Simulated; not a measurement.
Runs of the program on GaAs. The structure is orthorhombic, space group Imm2 (No. 44). The conventional cell has a = 4.956 Å, b = 5.263 Å, c = 2.970 Å, α = 90.00°, β = 90.00°, γ = 90.00°. As (site symmetry mm2) is surrounded by 4 Ga at 2.67 to 2.69 Å and 2 As at 2.97 Å. Ga (site symmetry mm2) has 4 As at 2.67 to 2.69 Å and 2 Ga at 2.97 Å as nearest neighbours. Measurements of this composition are mostly on another form, of space group No. 216.

```tsv
screening (1/Å)	share of exact exchange	gap on the mesh (eV)	pressure (GPa)	largest force (eV/Å)
0.15	0.25	none	-3.6	0.02
0.2	0.5	none	-6.4	0.06
0.2	0.25	none	(a)	0.02
0.3	0.25	none	(c)	0.03
0.1	0.25	none	-3.9	0.02
0.2	0.4	none	-5.2	(b)
```

Alike in all rows: task single point; level HSE06 form with a typed share of exact exchange; potentials or basis built-in PAW; no spin polarisation; cell as given; k mesh 5 × 5 × 5; cutoff (eV) 420; smearing fermi-dirac 0.05 eV; the mesh is coarse, so values aren't converged.

Problem. Estimate the missing entries.

Solution. (a) -3.4; (b) 0.04; (c) -2.8.

Caveats: all runs use coarse meshes; the PAW data sets come from PBE, with cores solved anew for the run's functional, which leaves a small shift of forces and pressure; the thresholds are loose for stress.

A k mesh can miss the band edges, and the runs leave out spin-orbit coupling on As, Ga.

A gap of «none» marks a metal or a gap under the smearing width.

Run times: 6 timed runs behind this (inputs of 2 atoms) took 41 to 45 s of wall time each (median 42 s), on 2 threads of Intel Xeon at 2.7 GHz. Launch command: `dft run input.yaml --threads 2 --pin off --max-ram 5632MiB --backend cpu --events-out ev --progress --plain --runs-dir out`. The hosts were shared with other jobs. The program was a development build.
